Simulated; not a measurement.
## Uniaxial strain in ZrO2

Cell: an entry of the Crystallography Open Database (COD), whose atoms a relaxation with PBE at fixed cell left in place.

```xyz
3
Lattice="0.0000 2.5450 2.5450 2.5450 0.0000 2.5450 2.5450 2.5450 0.0000" Properties=species:S:1:pos:R:3 pbc="T T T"
Zr    0.0000    0.0000    0.0000
O     1.2725    1.2725    1.2725
O     3.8175    3.8175    3.8175
```

Atoms are numbered from 1 in the order listed; like atoms form one site, named after its first atom.

All values are calculated (DFT, PBE, plane waves and PAW, scalar-relativistic, 420 eV cutoff, Γ-centred 10×10×10 k-points, Fermi–Dirac smearing 0.02 eV), not measured.

The cell is stretched along z (the third Cartesian axis of the run's cell), x and y held, and the ions relax again each time. Tension counts as positive.

| strain along z (%) | stress along z (GPa) | stress along x (GPa) | gap on the k-mesh (eV) |
| --- | --- | --- | --- |
| -3 | -21.1 | -7.3 | 3.06 |
| -2 | -15.0 | -6.0 | 3.17 |
| -1 | -9.3 | -4.8 | 3.27 |
| 0 | -3.7 | -3.7 | 3.36 |
| +1 | 1.6 | -2.7 | 3.25 |
| +2 | ? | ? | ? |
| +3 | 11.6 | -0.9 | 3.01 |

Q: Estimate the row at +2 % from the others.

A: stress along z (GPa): 6.7; stress along x (GPa): -1.7; gap on the k-mesh (eV): 3.13. Worked: parabolas through the other 6 rows give 6.7 and -1.7 GPa at +2 %. Their slopes at zero strain are 544 GPa (C₁₁) and 107 GPa (C₁₂). They hold at this cell, where the calculated pressure is 3.7 GPa. The gap follows one line under compression (101 meV per per cent of strain) and another under tension (-115), as when strain splits band edges that were equal; the line on its own side gives 3.13 eV for the withheld row.

All values belong to this cell and structure model. This high-symmetry form of ZrO2 is unstable when cold, to shifts of the oxygen columns, towards the tetragonal form. The symmetry of the cell holds that distortion back, wholly or in part, and it would change the field gradients, the more the larger the distortion.

Timing: 7 timed runs behind this (inputs of 3 atoms) needed 2.8 to 4.1 s of wall time each (median 3.9 s), on one thread of Intel Xeon Platinum 8488C (Sapphire Rapids). Launch command: `dft run input.yaml --threads 1 --pin off --max-ram 3072MiB --backend cpu --events-out ev --progress --plain --runs-dir out`. The hosts were shared, so the times are rough. The program was a development build.
